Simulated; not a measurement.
## LiPd: the change of energy less free atoms and pressure with volume scale

Results calculated with an electronic-structure code, not measured. Periodic Kohn-Sham DFT of a crystal at fixed atoms, scaled to volume_scale times the given cell; pressure positive in compression, energy less spherical unpolarised free atoms, largest_vzz the field gradient of largest size among the nuclei.

The cell before it is scaled or strained (space group P-6m2, No. 187):
```
CELL_PARAMETERS angstrom
2.76700 0.00000 0.00000
-1.38350 2.39630 0.00000
0.00000 0.00000 4.14900
ATOMIC_POSITIONS crystal
Li 0.66667 0.33333 0.00000
Pd 0.00000 0.00000 0.50000
```

Settings of every row: method all-electron LAPW; functional PBE; relativity scalar; k mesh 14x14x8; filling fermi-dirac; smearing width 0.05 eV; basis error target 1 meV/atom; nucleus gaussian.

Atom start moment: 0 on all atoms.

```csv
row,volume scale,V (Å³/atom),energy less free atoms (eV/atom),pressure (GPa)
1,0.96,13.205,-3.236,6.509
2,0.98,13.48,?,?
3,1,13.755,-3.2509,2.317
4,1.02,14.03,-3.2533,0.556
5,1.04,14.305,-3.2529,-1.012
```

Question: what energy less free atoms and pressure should row 2 give?

Worked fit of energy less free atoms. Take u = (V_r/V)^(2/3) − 1 with V_r = 13.893 Å³ an atom, which is twice the finite (Eulerian) strain; such expansions in the strain, on which the Birch-Murnaghan equation of state is built, carry the rest volume and the bulk modulus. The shown rows have u = 0.03444, 0.00668, -0.00652, -0.01929. Least squares give energy less free atoms = −3.25249 + 0.185 × u + 8.528 × u² eV/atom; a straight line predicts inner rows, each left out in turn, worse (root mean square 0.0038 against 7.1e-05 eV/atom). All shown rows lie on it to the printed digit. Its lowest point lies at u = -0.0108, or V = 14.12 Å³ an atom, and the curvature there gives the bulk modulus at fixed shape and fractions, B = (4/9)(1 + u)² E″(u)/V = 84.1 GPa. Letting shape and atoms relax would as a rule lower it, by much in layered, chain or molecular crystals. The withheld row has u = 0.02032, so the fit gives −3.25249 + 0.185 × (0.02032) + 8.528 × (0.02032)² = -3.2452 eV/atom.

The calculation gave -3.2452 eV/atom. The fit meets it to the printed digit.

Worked fit of pressure. Take u = (V_r/V)^(2/3) − 1 with V_r = 13.893 Å³ an atom, which is twice the finite (Eulerian) strain; such expansions in the strain, on which the Birch-Murnaghan equation of state is built, carry the rest volume and the bulk modulus. The shown rows have u = 0.03444, 0.00668, -0.00652, -0.01929. Least squares give pressure = 1.4072 + 133.547 × u + 423.49 × u² GPa; a straight line predicts inner rows, each left out in turn, worse (root mean square 0.19 against 0.0032 GPa). The rows lie off it by 0.000, -0.001, 0.002, -0.001. The pressure vanishes at u = -0.0109, or V = 14.12 Å³ an atom, and there the bulk modulus at fixed shape and fractions is B = −V dP/dV = (2/3)(1 + u) dP/du = 82 GPa. Letting shape and atoms relax would as a rule lower it, by much in layered, chain or molecular crystals. The withheld row has u = 0.02032, so the fit gives 1.4072 + 133.547 × (0.02032) + 423.49 × (0.02032)² = 4.296 GPa.

The calculation gave 4.292 GPa. The fit lies 0.004 GPa (0.053 % of the column's range) above it; its largest miss of a shown row is 0.002 GPa.

Time and hardware: 5 timed runs behind this (inputs of 2 atoms) took 51 to 61 s of wall time each (median 54 s), on one thread (processor not recorded). The program was a development build.
